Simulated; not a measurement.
Input and command of a plane-wave DFT calculation:

```yaml
crystal:
  lattice:
    - [6.55890518, 0.0, 0.0]
    - [0.0, 7.30433827, 0.0]
    - [0.0, 0.0, 4.77057136]
  atoms:
    - { symbol: Al, position: [0.01038413, 0.25, 0.91571248] }
    - { symbol: Al, position: [0.17132076, 0.44389873, 0.36380374] }
    - { symbol: Al, position: [0.17132076, 0.05610127, 0.36380374] }
    - { symbol: Al, position: [0.32867924, 0.55610127, 0.86380374] }
    - { symbol: Al, position: [0.67132076, 0.44389873, 0.13619626] }
    - { symbol: Al, position: [0.82867924, 0.94389873, 0.63619626] }
    - { symbol: Al, position: [0.67132076, 0.05610127, 0.13619626] }
    - { symbol: Al, position: [0.82867924, 0.55610127, 0.63619626] }
    - { symbol: Al, position: [0.32867924, 0.94389873, 0.86380374] }
    - { symbol: Al, position: [0.51038413, 0.25, 0.58428752] }
    - { symbol: Al, position: [0.98961587, 0.75, 0.08428752] }
    - { symbol: Al, position: [0.48961587, 0.75, 0.41571248] }
    - { symbol: Ni, position: [0.87107884, 0.25, 0.44428404], spin: 2.0 }
    - { symbol: Ni, position: [0.37107884, 0.25, 0.05571596], spin: 2.0 }
    - { symbol: Ni, position: [0.12892116, 0.75, 0.55571596], spin: 2.0 }
    - { symbol: Ni, position: [0.62892116, 0.75, 0.94428404], spin: 2.0 }
basis:
  ecutwfc: 420
kpoints:
  mp_grid: { grid: [4, 4, 4] }
hamiltonian:
  xc: pbe
scf:
  occupations: { method: gaussian, width: 0.1 }
  lower_state_search: "off"
output:
  forces: true
  stress: true
  eigenvalues: true
  populations: true
magnetization:
  spin_polarized: true
```

```bash
dft run input.yaml --threads 4 --pin off --max-ram 8192MiB --backend cpu --events-out ev --progress --plain --runs-dir out
```

Processor: Arm Neoverse V1, 4 threads, on a host shared with other jobs.

Task: Estimate time, memory and problem size.

Result: About 27 s on 4 threads of Arm Neoverse V1, with other jobs on the host, peak memory 1.1 GiB. It solves 74 bands at 27 k points (the mesh reduced by the symmetry that the task leaves, which can be less than the crystal's) with about 4435 plane waves, in 13 SCF iterations.
